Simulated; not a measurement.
Crystal: VClO.

```
CELL_PARAMETERS angstrom
3.30000 0.00000 0.00000
0.00000 3.78000 0.00000
0.00000 0.00000 7.91000
ATOMIC_POSITIONS crystal
V 0.50000 0.00000 0.88520
V 0.00000 0.50000 0.11480
Cl 0.00000 0.00000 0.67210
Cl 0.50000 0.50000 0.32790
O 0.00000 0.00000 0.04580
O 0.50000 0.50000 0.95420
```

Base run:

```yaml
Program: an electronic-structure code
Functional: PBEsol
Potentials_or_basis: built-in PAW
Cutoff: "420 eV (not typed: the program's choice for these potentials)"
k_mesh: 8 × 7 × 4
Occupations: fermi-dirac, width 0.05 eV
Spin: collinear spin, ferromagnetic start
Starting_moments: "[2.0, 2.0, 0.0, 0.0, 0.0, 0.0] μB"
Hubbard_terms: V d U = 6 eV
```

Its results: band gap on the k mesh 3.02 eV, indirect (least direct gap 3.14 eV); pressure 4.0 GPa; net moment 4.00 μB per cell; site moments V +1.56; Cl -0.02; O -0.03 μB; largest force 0.385 eV/Å.

Question: The run is repeated on the same cell with these changes: hubbard terms from V d U = 6 eV to none; hubbard projectors from ortho-atomic (the default) to none. What comes out?

Answer: Band gap on the k mesh none (metal or under the smearing width); pressure -2.8 GPa; net moment 4.00 μB per cell; site moments V +1.50; Cl -0.01; O -0.02 μB; largest force 0.290 eV/Å.

The U term pushes filled and empty states of the shell apart.

Caveats: the PAW data sets come from PBE, with cores solved anew for the run's functional, which leaves a small shift of forces and pressure; the magnetic or orbital state may not be the lowest (some runs); semilocal functionals often make such compounds metallic where correlation or magnetic order opens a gap, which also shifts bond lengths (some runs).

A k mesh can miss the band edges.

Wall time of the runs with 6 atoms in the input: PBEsol band structure, 88 s; PBEsol+U band structure, 5 min. They ran on 2 threads of Arm Neoverse N1. Launch command: `dft run input.yaml --threads 2 --pin off --max-ram 5632MiB --backend cpu --events-out ev --progress --plain --runs-dir out`. Each time covers all that its run computed. The hosts were shared with other jobs. The program was a development build.
